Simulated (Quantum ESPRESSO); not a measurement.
# LuAs under changes of volume

One of the cells (22.863 Å³/atom); the others are scaled copies at fixed shape and fractional positions:

```
CELL_PARAMETERS angstrom
0.00000 2.83819 2.83819
2.83819 0.00000 2.83819
2.83819 2.83819 0.00000
ATOMIC_POSITIONS crystal
Lu 0.50000 0.50000 0.50000
As 0.00000 0.00000 0.00000
```

The cell is a database's computed one.

* Program: Quantum ESPRESSO 7.5
* Functional: PBE
* Potentials or basis: SSSP 1.3 efficiency PBE
* Cutoff: 748 eV
* Density cutoff: 5987 eV
* k mesh: 8 × 8 × 8
* Occupations: fermi-dirac, width 0.05 eV
* Spin: no spin polarisation

| volume (Å³/atom) | energy over the lowest point (meV/atom) | pressure (GPa) |
| --- | --- | --- |
| 21.491 | ? | ? |
| 21.948 | 16.83 | 4.7 |
| 22.405 | 6.08 | 2.7 |
| 22.863 | 0.63 | 0.9 |
| 23.320 | 0.00 | -0.7 |
| 23.777 | 3.71 | -2.0 |
| 24.234 | 11.33 | -3.4 |

Task: What does the run at 21.491 Å³/atom give?

Result: Energy over the lowest point 33.43 meV/atom; pressure 6.9 GPa.

Worked out: A Birch-Murnaghan fit of order 3 (a polynomial in V^(-2/3)) to the other rows has its minimum at 23.15 Å³/atom with B0 = V·E''(V) = 80 GPa and B' = 4.1. It gives 33.47 meV/atom at 21.491 Å³/atom, against the run's 33.43, and -dE/dV = 6.9 GPa, against 6.9.

Energies are extrapolated to zero smearing.

Time and hardware: 7 timed runs behind this (PBE single point; inputs of 2 atoms) took 43 to 57 s of wall time each (median 52 s), on one thread of Arm Neoverse V1. Launch command: `OMP_NUM_THREADS=1 pw.x -in pw.in > pw.out`. The hosts were shared, so the times are rough.
